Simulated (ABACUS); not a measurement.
The system is CaF2 (Fluorite).

```
CELL_PARAMETERS angstrom
3.86222 0.00000 0.00000
1.93111 3.34478 0.00000
1.93111 1.11493 3.15349
ATOMIC_POSITIONS crystal
Ca 0.00000 0.00000 0.00000
F 0.75000 0.75000 0.75000
F 0.25000 0.25000 0.25000
```

| Item | Value |
| --- | --- |
| Program | ABACUS 3.10.1 |
| Task | relaxation of cell and atoms |
| Functional | LDA |
| Potentials or basis | PseudoDojo NC SR 0.4.1 LDA stringent |
| Cutoff | 1143 eV |
| Density cutoff | 4572 eV |
| Basis | plane waves |
| k mesh | 6 × 6 × 6 |
| Occupations | fermi-dirac, width 0.05 eV |
| Spin | no spin polarisation |

At the start: pressure -6.7 GPa; volume 13.58 Å³/atom.

Problem. Where does the relaxation end?

Solution. Over 3 steps the energy falls by 22.6 meV/atom and the volume is 12.53 Å³/atom (-7.8 %); space group Fm-3m (No. 225, to 0.05 Å).

Step by step:
| step | energy change (eV) | largest force (eV/Å) | pressure (GPa) | volume (Å³) |
| --- | --- | --- | --- | --- |
| 1 | 0.0000 | 0.0000 | -6.67 | 40.74 |
| 2 | -0.0626 | 0.0000 | -2.12 | 38.50 |
| 3 | -0.0679 | 0.0000 | 0.24 | 37.58 |

Final structure:
```xyz
3
Lattice="3.7597 0.0000 0.0000 1.8798 3.2560 0.0000 1.8798 1.0853 3.0697" Properties=species:S:1:pos:R:3 pbc="T T T"
Ca    0.0000    0.0000    0.0000
F     5.6395    3.2560    2.3023
F     1.8798    1.0853    0.7674
```

Run time: the LDA cell relaxation behind this (3 atoms in its input) took 13 s of wall time on 4 MPI ranks of AMD EPYC 9R14 (Zen 4). The host was shared with other jobs.
